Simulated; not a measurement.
Crystal: Al2O3.

```
CELL_PARAMETERS angstrom
1.50084 0.86651 5.76671
-1.50084 0.86651 5.76671
0.00000 -1.73302 5.76671
ATOMIC_POSITIONS crystal
Al 0.30674 0.30674 0.30674
Al 0.80706 0.80706 0.80706
O 0.19349 0.19349 0.19349
O 0.41788 0.41788 0.41788
O 0.97183 0.97183 0.97183
```

Measurements of this composition are mostly on another form, of space group No. 167.

Base run:

- Program: an electronic-structure code
- Functional: PBE0
- Potentials or basis: built-in PAW
- Cutoff: 420 eV (not typed: the program's choice for these potentials)
- k mesh: 8 × 8 × 8
- Occupations: fermi-dirac, width 0.05 eV
- Spin: no spin polarisation

Its results: band gap on the k mesh 6.80 eV, direct; pressure -0.2 GPa; largest force 0.028 eV/Å.

Problem. The run is repeated on the same cell with these changes: functional from PBE0 to HSE06. What comes out?

Solution. Band gap on the k mesh 6.06 eV, direct; pressure -0.1 GPa; largest force 0.030 eV/Å.

Caveats: the PAW data sets come from PBE, with cores solved anew for the run's functional, which leaves a small shift of forces and pressure; the thresholds are loose for stress.

Wall time of the runs with 5 atoms in the input: HSE06 band structure, 2 min; PBE0 band structure, 2.1 min. They ran on one NVIDIA H100 GPU, with 2 threads of AMD EPYC 7R13 (Zen 3). The times give a sense of scale, and aren't a controlled comparison. The hosts were shared with other jobs. The program was a development build.
